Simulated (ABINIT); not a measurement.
# HgS (Fm-3m) in ABINIT: further runs

Aim: see how the results for HgS move with the level of theory and the settings. Levels: rPW86PBE, PBE. Tasks: equation of state.

Everything below comes from runs of ABINIT 10.8.3 (patched build). Logs are shortened: lines on timing, memory, paths and dates and some standing lists are left out, and cuts for length are marked. The log counts tension as positive stress, the text compression.

## 1. The crystal as given

Symmetry: Fm-3m, No. 225, cubic system. Conventional cell: a = 5.582 Å, b = 5.582 Å, c = 5.582 Å, α = 90.00°, β = 90.00°, γ = 90.00°. Around Hg (site symmetry m-3m) lie 6 S at 2.79 Å. S (site symmetry m-3m) has 6 Hg at 2.79 Å as nearest neighbours.

Measurements of this composition are mostly on another form, of space group No. 152.

## 2. Equation of state, rPW86PBE

The input, run.abi:

```
ndtset 7
getwfk -1
scalecart1 3*0.9795861087
scalecart2 3*0.9864848297
scalecart3 3*0.9932883884
scalecart4 3*1.0000000000
scalecart5 3*1.0066227096
scalecart6 3*1.0131594038
scalecart7 3*1.0196128224

pp_dirpath "./"
pseudos "Hg.GGA_PBE-JTH.xml, S.GGA_PBE-JTH.xml"

acell 3*1.0
rprim
     0.0000000000     5.2737815282     5.2737815282
     5.2737815282     0.0000000000     5.2737815282
     5.2737815282     5.2737815282     0.0000000000
ntypat 2
znucl 80 16
natom 2
typat 1 2
xred
     0.0000000000     0.0000000000     0.0000000000
     0.5000000000     0.5000000000     0.5000000000

ecut 20.0
pawecutdg 40.0

kptopt 1
ngkpt 8 8 8
nshiftk 1
shiftk 0.0 0.0 0.0

ixc -144130

nband 13
occopt 3
tsmear 0.05 eV

nstep 100
tolvrs 1.0e-9

iomode 3
prtwf 1
prtden 0
prteig 0
prtebands 0
enunit 2
```

Potentials or basis: JTH PAW PBE v2.0.

On the command line:

```console
abinit run.abi > log 2>&1
```

run.abo:

```text
.Version 10.8.3 of ABINIT
 DATASET    1 : space group Fm -3 m (#225); Bravais cF (face-center cubic)
================================================================================
 Values of the parameters that define the memory need for DATASET  1.
     intxc =       0    ionmov =       0      iscf =      17    lmnmax =      18
     lnmax =       6     mgfft =      30  mpssoang =       3    mqgrid =    3001
     natom =       2  nloc_mem =       2    nspden =       1   nspinor =       1
    nsppol =       1      nsym =      48    n1xccc =       1    ntypat =       2
    occopt =       3   xclevel =       2
       mpw =        1203          nfft =       27000          nkpt =          29
 PAW method is used; the additional fine FFT grid is defined by:
   mgfftf=        45    nfftf =     91125
================================================================================
================================================================================
[... 71 lines left out ...]
 DATASET    7 : space group Fm -3 m (#225); Bravais cF (face-center cubic)
================================================================================
 Values of the parameters that define the memory need for DATASET  7.
     intxc =       0    ionmov =       0      iscf =      17    lmnmax =      18
     lnmax =       6     mgfft =      32  mpssoang =       3    mqgrid =    3001
     natom =       2  nloc_mem =       2    nspden =       1   nspinor =       1
    nsppol =       1      nsym =      48    n1xccc =       1    ntypat =       2
    occopt =       3   xclevel =       2
       mpw =        1349          nfft =       32768          nkpt =          29
 PAW method is used; the additional fine FFT grid is defined by:
   mgfftf=        45    nfftf =     91125
================================================================================
================================================================================

--------------------------------------------------------------------------------
------------- Echo of variables that govern the present computation ------------
--------------------------------------------------------------------------------
 -outvars: echo values of preprocessed input variables --------
            acell      1.0000000000E+00  1.0000000000E+00  1.0000000000E+00 Bohr
              amu      2.00590000E+02  3.20660000E+01
             ecut      2.00000000E+01 Hartree
           enunit           2
           getwfk          -1
              ixc     -144130
           jdtset        1    2    3    4    5    6    7
         kptrlatt        8    0    0      0    8    0      0    0    8
          kptrlen1     5.84480111E+01
          kptrlen2     5.88596304E+01
          kptrlen3     5.92655717E+01
          kptrlen4     5.96660269E+01
          kptrlen5     6.00611777E+01
          kptrlen6     6.04511962E+01
          kptrlen7     6.08362461E+01
            natom           2
            nband          13
           ndtset           7
            ngfft1         30      30      30
            ngfft2         30      30      30
            ngfft3         30      30      30
            ngfft4         30      30      30
            ngfft5         32      32      32
            ngfft6         32      32      32
            ngfft7         32      32      32
          ngfftdg          45      45      45
             nkpt          29
            nstep         100
             nsym          48
           ntypat           2
           occopt           3
        pawecutdg      4.00000000E+01 Hartree
         pawxcdev           0
           prtden           0
        prtebands           0
           prteig           0
            rprim1     0.0000000000E+00  5.1661231253E+00  5.1661231253E+00
                       5.1661231253E+00  0.0000000000E+00  5.1661231253E+00
                       5.1661231253E+00  5.1661231253E+00  0.0000000000E+00
            rprim2     0.0000000000E+00  5.2025054727E+00  5.2025054727E+00
                       5.2025054727E+00  0.0000000000E+00  5.2025054727E+00
                       5.2025054727E+00  5.2025054727E+00  0.0000000000E+00
            rprim3     0.0000000000E+00  5.2383859549E+00  5.2383859549E+00
                       5.2383859549E+00  0.0000000000E+00  5.2383859549E+00
                       5.2383859549E+00  5.2383859549E+00  0.0000000000E+00
            rprim4     0.0000000000E+00  5.2737815282E+00  5.2737815282E+00
                       5.2737815282E+00  0.0000000000E+00  5.2737815282E+00
                       5.2737815282E+00  5.2737815282E+00  0.0000000000E+00
            rprim5     0.0000000000E+00  5.3087082518E+00  5.3087082518E+00
                       5.3087082518E+00  0.0000000000E+00  5.3087082518E+00
                       5.3087082518E+00  5.3087082518E+00  0.0000000000E+00
            rprim6     0.0000000000E+00  5.3431813489E+00  5.3431813489E+00
                       5.3431813489E+00  0.0000000000E+00  5.3431813489E+00
                       5.3431813489E+00  5.3431813489E+00  0.0000000000E+00
            rprim7     0.0000000000E+00  5.3772152687E+00  5.3772152687E+00
                       5.3772152687E+00  0.0000000000E+00  5.3772152687E+00
                       5.3772152687E+00  5.3772152687E+00  0.0000000000E+00
          spgroup         225
           tolvrs      1.00000000E-09
           tsmear      1.83746611E-03 Hartree
            typat      1  2
           useylm           1
           xangst1     0.0000000000E+00  0.0000000000E+00  0.0000000000E+00
                       2.7337946248E+00  2.7337946248E+00  2.7337946248E+00
           xangst2     0.0000000000E+00  0.0000000000E+00  0.0000000000E+00
                       2.7530473339E+00  2.7530473339E+00  2.7530473339E+00
           xangst3     0.0000000000E+00  0.0000000000E+00  0.0000000000E+00
                       2.7720344674E+00  2.7720344674E+00  2.7720344674E+00
           xangst4     0.0000000000E+00  0.0000000000E+00  0.0000000000E+00
                       2.7907649981E+00  2.7907649981E+00  2.7907649981E+00
           xangst5     0.0000000000E+00  0.0000000000E+00  0.0000000000E+00
                       2.8092474243E+00  2.8092474243E+00  2.8092474243E+00
           xangst6     0.0000000000E+00  0.0000000000E+00  0.0000000000E+00
                       2.8274898016E+00  2.8274898016E+00  2.8274898016E+00
           xangst7     0.0000000000E+00  0.0000000000E+00  0.0000000000E+00
                       2.8454997764E+00  2.8454997764E+00  2.8454997764E+00
            xcart1     0.0000000000E+00  0.0000000000E+00  0.0000000000E+00
                       5.1661231253E+00  5.1661231253E+00  5.1661231253E+00
            xcart2     0.0000000000E+00  0.0000000000E+00  0.0000000000E+00
                       5.2025054727E+00  5.2025054727E+00  5.2025054727E+00
            xcart3     0.0000000000E+00  0.0000000000E+00  0.0000000000E+00
                       5.2383859549E+00  5.2383859549E+00  5.2383859549E+00
            xcart4     0.0000000000E+00  0.0000000000E+00  0.0000000000E+00
                       5.2737815282E+00  5.2737815282E+00  5.2737815282E+00
            xcart5     0.0000000000E+00  0.0000000000E+00  0.0000000000E+00
                       5.3087082518E+00  5.3087082518E+00  5.3087082518E+00
            xcart6     0.0000000000E+00  0.0000000000E+00  0.0000000000E+00
                       5.3431813489E+00  5.3431813489E+00  5.3431813489E+00
            xcart7     0.0000000000E+00  0.0000000000E+00  0.0000000000E+00
                       5.3772152687E+00  5.3772152687E+00  5.3772152687E+00
             xred      0.0000000000E+00  0.0000000000E+00  0.0000000000E+00
                       5.0000000000E-01  5.0000000000E-01  5.0000000000E-01
            znucl       80.00000   16.00000

================================================================================

 chkinp: Checking input parameters for consistency, jdtset=   1.

 chkinp: Checking input parameters for consistency, jdtset=   2.

 chkinp: Checking input parameters for consistency, jdtset=   3.

 chkinp: Checking input parameters for consistency, jdtset=   4.
[... 27 lines left out ...]
 getcut: wavevector=  0.0000  0.0000  0.0000  ngfft=  30  30  30
         ecut(hartree)=     20.000   => boxcut(ratio)=   2.04194

 Fine grid specifications (used for densities):

 getcut: wavevector=  0.0000  0.0000  0.0000  ngfft=  45  45  45
         ecut(hartree)=     40.000   => boxcut(ratio)=   2.11533

--- Pseudopotential description ------------------------------------------------
- pspini: atom type   1  psp file is ./Hg.GGA_PBE-JTH.xml
 Pseudopotential format is: paw10
 basis_size (lnmax)=  6 (lmn_size= 18), orbitals=   0   0   1   1   2   2
 Spheres core radius: rc_sph= 2.40020299
 Shapefunction is SIN type: shapef(r)=[sin(pi*r/rshp)/(pi*r/rshp)]**2
 Radius for shape functions =  2.25617906
 Compensation charge density is not taken into account in XC energy/potential

- pspini: atom type   2  psp file is ./S.GGA_PBE-JTH.xml
 Pseudopotential format is: paw10
 basis_size (lnmax)=  4 (lmn_size=  8), orbitals=   0   0   1   1
 Spheres core radius: rc_sph= 1.90380259
 Shapefunction is SIN type: shapef(r)=[sin(pi*r/rshp)/(pi*r/rshp)]**2
 Radius for shape functions =  1.40128485
 Compensation charge density is not taken into account in XC energy/potential

   8.28133943E+02                                ecore*ucvol(ha*bohr**3)
--------------------------------------------------------------------------------

[... 7 lines left out ...]

     iter   Etot(hartree)      deltaE(h)  residm     nres2
 ETOT  1  -52.388902624727    -5.239E+01 2.235E-01 1.373E+01
 ETOT  2  -52.572011385958    -1.831E-01 4.270E-02 1.458E+01
 ETOT  3  -52.521504841162     5.051E-02 4.642E-03 5.143E+00
 ETOT  4  -52.511156280626     1.035E-02 1.722E-03 7.142E-02
 ETOT  5  -52.515338417105    -4.182E-03 1.207E-03 2.736E-01
 ETOT  6  -52.515462981763    -1.246E-04 2.313E-04 1.443E-01
 ETOT  7  -52.515314255198     1.487E-04 1.838E-04 2.443E-02
 ETOT  8  -52.515474202841    -1.599E-04 1.262E-04 4.714E-02
 ETOT  9  -52.515395039822     7.916E-05 6.386E-05 1.193E-02
 ETOT 10  -52.515372466075     2.257E-05 4.304E-05 4.393E-04
 ETOT 11  -52.515382032837    -9.567E-06 2.611E-05 6.898E-06
[... 1265 lines left out ...]
 Cartesian components of stress tensor (hartree/bohr^3)
  sigma(1 1)= -9.72828535E-06  sigma(3 2)=  0.00000000E+00
  sigma(2 2)= -9.72828535E-06  sigma(3 1)=  0.00000000E+00
  sigma(3 3)= -9.72828535E-06  sigma(2 1)=  0.00000000E+00

-Cartesian components of stress tensor (GPa)         [Pressure=  2.8622E-01 GPa]
- sigma(1 1)= -2.86216036E-01  sigma(3 2)=  0.00000000E+00
- sigma(2 2)= -2.86216036E-01  sigma(3 1)=  0.00000000E+00
- sigma(3 3)= -2.86216036E-01  sigma(2 1)=  0.00000000E+00

== END DATASET(S) ==============================================================
================================================================================

 -outvars: echo values of variables after computation  --------
            acell      1.0000000000E+00  1.0000000000E+00  1.0000000000E+00 Bohr
           etotal1    -5.2515382229E+01
           etotal2    -5.2517160470E+01
           etotal3    -5.2518544482E+01
           etotal4    -5.2519584044E+01
           etotal5    -5.2520314559E+01
           etotal6    -5.2520763885E+01
           etotal7    -5.2520964047E+01
            fcart1    -0.0000000000E+00 -0.0000000000E+00 -0.0000000000E+00
                      -0.0000000000E+00 -0.0000000000E+00 -0.0000000000E+00
            fcart2    -0.0000000000E+00 -0.0000000000E+00 -0.0000000000E+00
                      -0.0000000000E+00 -0.0000000000E+00 -0.0000000000E+00
            fcart3    -0.0000000000E+00 -0.0000000000E+00 -0.0000000000E+00
                      -0.0000000000E+00 -0.0000000000E+00 -0.0000000000E+00
            fcart4    -0.0000000000E+00 -0.0000000000E+00 -0.0000000000E+00
                      -0.0000000000E+00 -0.0000000000E+00 -0.0000000000E+00
            fcart5    -0.0000000000E+00 -0.0000000000E+00 -0.0000000000E+00
                      -0.0000000000E+00 -0.0000000000E+00 -0.0000000000E+00
            fcart6    -0.0000000000E+00 -0.0000000000E+00 -0.0000000000E+00
                      -0.0000000000E+00 -0.0000000000E+00 -0.0000000000E+00
            fcart7    -0.0000000000E+00 -0.0000000000E+00 -0.0000000000E+00
                      -0.0000000000E+00 -0.0000000000E+00 -0.0000000000E+00
            rprim1     0.0000000000E+00  5.1661231253E+00  5.1661231253E+00
[... 30 lines left out ...]
           strten6    -4.9556334225E-05 -4.9556334225E-05 -4.9556334225E-05
                       0.0000000000E+00  0.0000000000E+00  0.0000000000E+00
           strten7    -9.7282853476E-06 -9.7282853476E-06 -9.7282853476E-06
                       0.0000000000E+00  0.0000000000E+00  0.0000000000E+00
           xangst1     0.0000000000E+00  0.0000000000E+00  0.0000000000E+00
                       2.7337946248E+00  2.7337946248E+00  2.7337946248E+00
           xangst2     0.0000000000E+00  0.0000000000E+00  0.0000000000E+00
                       2.7530473339E+00  2.7530473339E+00  2.7530473339E+00
           xangst3     0.0000000000E+00  0.0000000000E+00  0.0000000000E+00
                       2.7720344674E+00  2.7720344674E+00  2.7720344674E+00
           xangst4     0.0000000000E+00  0.0000000000E+00  0.0000000000E+00
                       2.7907649981E+00  2.7907649981E+00  2.7907649981E+00
           xangst5     0.0000000000E+00  0.0000000000E+00  0.0000000000E+00
                       2.8092474243E+00  2.8092474243E+00  2.8092474243E+00
           xangst6     0.0000000000E+00  0.0000000000E+00  0.0000000000E+00
                       2.8274898016E+00  2.8274898016E+00  2.8274898016E+00
           xangst7     0.0000000000E+00  0.0000000000E+00  0.0000000000E+00
                       2.8454997764E+00  2.8454997764E+00  2.8454997764E+00
             xred      0.0000000000E+00  0.0000000000E+00  0.0000000000E+00
                       5.0000000000E-01  5.0000000000E-01  5.0000000000E-01
 Calculation completed.
```

Run time: 2.7 min. Hardware: 1 thread of Arm Neoverse V1, shared host; peak memory 0.15 GiB.

Results:

| Quantity | Value |
| --- | --- |
| Equilibrium volume | 23.21 Å³/atom (rough: see the caveat) |
| Bulk modulus | 57 GPa (rough) |

Energy against volume, from the lowest point:
| volume (Å³/atom) | energy (meV/atom) |
| --- | --- |
| 20.431 | 75.94 |
| 20.866 | 51.75 |
| 21.301 | 32.92 |
| 21.736 | 18.78 |
| 22.170 | 8.84 |
| 22.605 | 2.72 |
| 23.040 | 0.00 |

Caveat: pressures at fixed basis lie under the slope of the energies; the minimum lies near or beyond the end of the volumes run; the PAW data sets were made with another functional, which shifts forces and pressure a little.

## 3. Equation of state, PBE

Changes to run.abi since step 2:

```diff
@@ -13,7 +13,7 @@
 
-acell 3*1.0
+acell 7.4582533622 7.4582533622 7.4582533622
 rprim
-     0.0000000000     5.2737815282     5.2737815282
-     5.2737815282     0.0000000000     5.2737815282
-     5.2737815282     5.2737815282     0.0000000000
+     0.0000000000     0.7071067812     0.7071067812
+     0.7071067812     0.0000000000     0.7071067812
+     0.7071067812     0.7071067812     0.0000000000
 ntypat 2
@@ -26,4 +26,4 @@
 
-ecut 20.0
-pawecutdg 40.0
+ecut 435.382180 eV
+pawecutdg 32.0
 
@@ -34,3 +34,3 @@
 
-ixc -144130
+ixc 11
 
@@ -38,3 +38,3 @@
 occopt 3
-tsmear 0.05 eV
+tsmear 0.00183747
 
@@ -48,2 +48,2 @@
 prtebands 0
-enunit 2
+enunit 1
```

Potentials or basis: JTH PAW PBE v2.0.

On the command line:

```console
abinit run.abi > log 2>&1
```

It took 1.9 min on 1 thread of Arm Neoverse V1, shared host; peak memory 0.14 GiB.

The run converged. Its results:

| Property | Result |
| --- | --- |
| Equilibrium volume | 21.62 Å³/atom |
| Bulk modulus | 67 GPa |
| Pressure derivative of the bulk modulus | 5.1 |

Energy against volume, from the lowest point:
| volume (Å³/atom) | energy (meV/atom) |
| --- | --- |
| 20.431 | 15.13 |
| 20.866 | 5.75 |
| 21.301 | 0.86 |
| 21.736 | 0.00 |
| 22.170 | 2.70 |
| 22.605 | 8.50 |
| 23.040 | 17.07 |

Caveat: pressures at fixed basis lie under the slope of the energies. Spin-orbit coupling is left out, which matters for the levels of Hg.
